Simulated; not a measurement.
## Convergence test, NbAs2

Theory: DFT PBEsol, scalar-relativistic, plane waves, PAW.

```yaml
crystal:
  lattice:
    - [4.68400, -1.69800, 0.00000]
    - [4.68400, 1.69800, 0.00000]
    - [-3.83093, 0.00000, 6.79326]
  atoms:
    - { symbol: Nb, position: [0.15740, 0.15740, 0.19650] }
    - { symbol: Nb, position: [0.84260, 0.84260, 0.80350] }
    - { symbol: As, position: [0.40590, 0.40590, 0.10840] }
    - { symbol: As, position: [0.59410, 0.59410, 0.89160] }
    - { symbol: As, position: [0.86000, 0.86000, 0.47200] }
    - { symbol: As, position: [0.14000, 0.14000, 0.52800] }
```

```
plane-wave cutoff : 420 eV
occupation rule   : Gaussian smearing, 0.1 eV
spin treatment    : unpolarised
```

The atoms are held and the k-point mesh is swept. Energies are extrapolated to zero smearing and count from the reference run, 18×18×8. The cell isn't necessarily relaxed at this level. The meshes are Γ-centred. Pressure is positive in compression.

Times are rough; the reference took 2.5 min on 1 thread of Intel(R) Xeon(R) Platinum 8375C CPU @ 2.90GHz (Ice Lake), on a shared host, peak memory 2.4 GiB.

**Question.** Tried: 1×1×1, 2×2×1, 4×4×2, 6×6×4, 8×8×4, 10×10×6, 12×12×6, 14×14×8, 18×18×8. From which k-point mesh on does the energy per atom stay within 100, 10 and 1 meV of the reference?

**Answer.** 2×2×1 for 100 meV, 4×4×2 for 10 meV, 6×6×4 for 1 meV. The reference itself isn't shown to be converged. At 4×4×2, where the energy is within 10 meV, force components still miss by up to 0.072 eV/Å, where the largest force is 0.201 eV/Å.

| mesh | ΔE (meV/atom) | P (GPa) | largest change of a force component (eV/Å) | irreducible points | wall time (s) |
| --- | --- | --- | --- | --- | --- |
| 1×1×1 | 947 | 3.31 | 2.873 | 1 | 1.4 |
| 2×2×1 | 40.6 | -3.21 | 1.147 | 3 | 1.7 |
| 4×4×2 | 3.04 | -2.30 | 0.072 | 14 | 4.1 |
| 6×6×4 | 0.15 | -2.37 | 0.025 | 47 | 12 |
| 8×8×4 | 0.29 | -2.37 | 0.007 | 78 | 21 |
| 10×10×6 | 0.18 | -2.37 | 0.004 | 172 | 42 |
| 12×12×6 | -0.03 | -2.37 | 0.007 | 242 | 74 |
| 14×14×8 | 0.03 | -2.37 | 0.002 | 429 | 93 |
| 18×18×8 | 0.00 | -2.37 | 0.000 | 695 | 150 |

1 further run of this set didn't finish or converge.